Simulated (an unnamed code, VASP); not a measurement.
## GaAs: VASP beside the unnamed code

```
As Ga
1.0
     3.99359    0.00000    0.00000
    -1.99680    3.45855    0.00000
     0.00000    0.00000    6.58611
As Ga
2 2
Cartesian
  1.9968 1.1529 5.7564
  0.0000 2.3057 2.4633
  1.9968 1.1529 3.2929
  0.0000 2.3057 6.5860
```

Measurements of this composition are mostly on another form, of space group No. 216.

Alike in both runs: task single point; functional PBE; k mesh 8 × 8 × 4; occupations gaussian, width 0.024 eV; no spin polarisation.

|  | VASP | unnamed code |
| --- | --- | --- |
| version | VASP 6.6.1 | unnamed code |
| potentials or method | VASP PAW PBE potentials, release 64 (As, Ga_d) | unnamed-code PAW |
| plane-wave cutoff (eV) | 520 | 420 |
| valence electrons in the cell | 36 | 56 |

```csv
,VASP,unnamed code,unnamed code less VASP
gap on the k mesh at the Fermi level (eV),0.47,0.47,-0.004
least direct gap on the mesh (eV),0.47,0.47,-0.004
pressure (GPa),2.9,2.7,-0.20
largest component of the traceless stress (GPa),0.07,0.08,+0.005
rms of the force components (eV/Å),0.008,0.008,-0.0004
```

Atom by atom the forces differ by 0.000 eV/Å (rms over components). The functional is the same, so the differences come from potentials, cutoffs and numerics. The two sets of potentials don't hold the same shells in valence.

A k mesh can miss the band edges. PBE gaps usually lie below the measured ones, often by a third to a half.

Run times:

- unnamed code: 8.8 s of wall time on 2 threads of an Intel Xeon at 2.5 GHz (Skylake/Cascade Lake), started by `dft run input.yaml --threads 2 --pin off --max-ram 5632MiB --backend cpu --events-out ev --progress --plain --runs-dir out`.

Each run was timed once on a shared host, so it is rough. A run may also have computed things that aren't shown. The unnamed code was a development build. These times show the scale of the cost.
